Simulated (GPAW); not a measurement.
Crystal: Al.

```
Al
1.0
     0.00000    2.02481    2.02481
     2.02481    0.00000    2.02481
     2.02481    2.02481    0.00000
Al
1
Direct
  0.00000 0.00000 0.00000
```

| Item | Value |
| --- | --- |
| Program | GPAW 26.7.0 |
| Task | relaxation of cell and atoms |
| Functional | PBEsol |
| Potentials or basis | PAW data sets generated in the run's folder for this functional |
| Cutoff | 600 eV |
| Basis | pw |
| k mesh | 11 × 11 × 11 |
| Occupations | fermi-dirac, width 0.05 eV |
| Spin | no spin polarisation |

At the start: pressure -1.8 GPa; volume 16.60 Å³/atom.

**Question.** How do energy, volume and symmetry change on relaxing?

**Answer.** Over 3 steps the energy falls by 2.1 meV/atom and the volume is 16.23 Å³/atom (-2.2 %); space group Fm-3m (No. 225, to 0.05 Å).

The path:
| step | energy change (eV) | largest force (eV/Å) | pressure (GPa) | volume (Å³) |
| --- | --- | --- | --- | --- |
| 1 | 0.0000 | 0.0000 | -1.78 | 16.60 |
| 2 | -0.0012 | 0.0000 | -1.17 | 16.47 |
| 3 | -0.0021 | 0.0000 | 0.03 | 16.23 |

Final structure:
```
Al
1.0
     0.00000    2.00952    2.00952
     2.00952    0.00000    2.00952
     2.00952    2.00952    0.00000
Al
1
Direct
  0.00000 0.00000 0.00000
```

The cell as given is a measured one (16.60 Å³/atom); PBEsol puts the equilibrium volume -2.2 % from it, thermal expansion not counted.

Caveat: the real-space grid changes only in steps as the cell moves.

A run of the PBEsol cell relaxation behind this needed 20 s of wall time on one thread of Intel Xeon Platinum 8375C (Ice Lake). The host was shared, so the time is rough.
